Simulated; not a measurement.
Working through a charge-density difference against the sublattices of MgTe, space group P6_3mc

With the program, Python API.

Run as a notebook:

In [1]:
```python
from dataclasses import dataclass

import dft
import numpy as np
```

In [2]:
```python
@dataclass
class Settings:
    functional: str = "LDA"
    filling: str = "fermi_dirac"
    cutoff_ev: int = 460
    kmesh: tuple[int, ...] = (6, 6, 4)
```

In [3]:
```python
settings = Settings()
```

In [4]:
```python
vectors0 = np.array([
    [4.52, 0.0, 0.0],
    [-2.26, 3.91443, 0.0],
    [0.0, 0.0, 7.33],
])
sites = [
    ("Mg", [1 / 3, 2 / 3, 0.0]),
    ("Mg", [2 / 3, 1 / 3, 0.5]),
    ("Te", [1 / 3, 2 / 3, 0.385]),
    ("Te", [2 / 3, 1 / 3, 0.885]),
]


def crystal_on(cell):
    crystal = dft.Crystal(lattice=dft.Lattice.of(cell))
    for symbol, position in sites:
        crystal = crystal.atom(symbol, position)
    return crystal
```

In [5]:
```python
def solve(crystal):
    return (
        crystal.calculation()
        .functional(settings.functional)
        .occupations(settings.filling)
        .basis(settings.cutoff_ev, grid_basis="typed")
        .kpoints(*settings.kmesh)
        .density()
        .run(threads=1)
    )
```

In [6]:
```python
whole = solve(crystal_on(vectors0))
difference = whole.density().channels[0].density_e_per_ang3.copy()
binding = whole.report["free_energy_ev"]
for element in ["Mg", "Te"]:
    part = dft.Crystal(lattice=dft.Lattice.of(vectors0))
    for symbol, position in sites:
        if symbol == element:
            part = part.atom(symbol, position)
    alone = solve(part)
    difference -= alone.density().channels[0].density_e_per_ang3
    binding -= alone.report["free_energy_ev"]
    print(f"{element} sublattice: {alone.report['n_electrons']:g} electrons, {alone.report['n_iterations']} iterations")
```
```text
Mg sublattice: 20 electrons, 6 iterations
Te sublattice: 32 electrons, 6 iterations
```

In [7]:
```python
voxel = abs(np.linalg.det(vectors0)) / difference.size
print(f"energy of the crystal less its unpolarised sublattices: {binding / len(sites):.4f} eV/atom")
print(f"net charge of the difference {difference.sum() * voxel:.5f} e, charge moved {0.5 * np.abs(difference).sum() * voxel:.3f} e")
print(f"extremes {difference.min():.4f} and {difference.max():.4f} e/A^3")
for (symbol, position) in sites:
    index = tuple(int(round(p * n)) % n for p, n in zip(position, difference.shape))
    print(f"  change of the pseudo-density at the grid point nearest {symbol}: {difference[index]:+.4f} e/A^3")
profile = difference.mean(axis=(0, 1))
print("planar mean along the third vector:", np.round(profile[:: max(len(profile) // 12, 1)], 4))
```
```text
energy of the crystal less its unpolarised sublattices: -2.5599 eV/atom
net charge of the difference 0.00000 e, charge moved 1.026 e
extremes -0.0432 and 0.0974 e/A^3
  change of the pseudo-density at the grid point nearest Mg: -0.0296 e/A^3
  change of the pseudo-density at the grid point nearest Mg: -0.0296 e/A^3
  change of the pseudo-density at the grid point nearest Te: +0.0239 e/A^3
  change of the pseudo-density at the grid point nearest Te: +0.0239 e/A^3
planar mean along the third vector: [ 0.0052 -0.0115 -0.0077  0.0023 -0.0009  0.0035  0.012   0.0008 -0.0127
 -0.0047  0.003  -0.0019  0.0064  0.0113]
```

The fields are valence quantities on the plane-wave grid; their values near the nuclei depend on the potentials. The structure is a deposited one; some such entries were measured under pressure or heat, so a shift against it needn't be the functional's error alone. Charge moved counts every rearrangement, bonding and polarisation too, and is no transfer between atoms; the bare sublattices are artificial references. Values near the nuclei depend on the potentials. It ran for 19 s on 1 thread of Arm Neoverse N1 (shared host), peak memory 0.42 GiB.
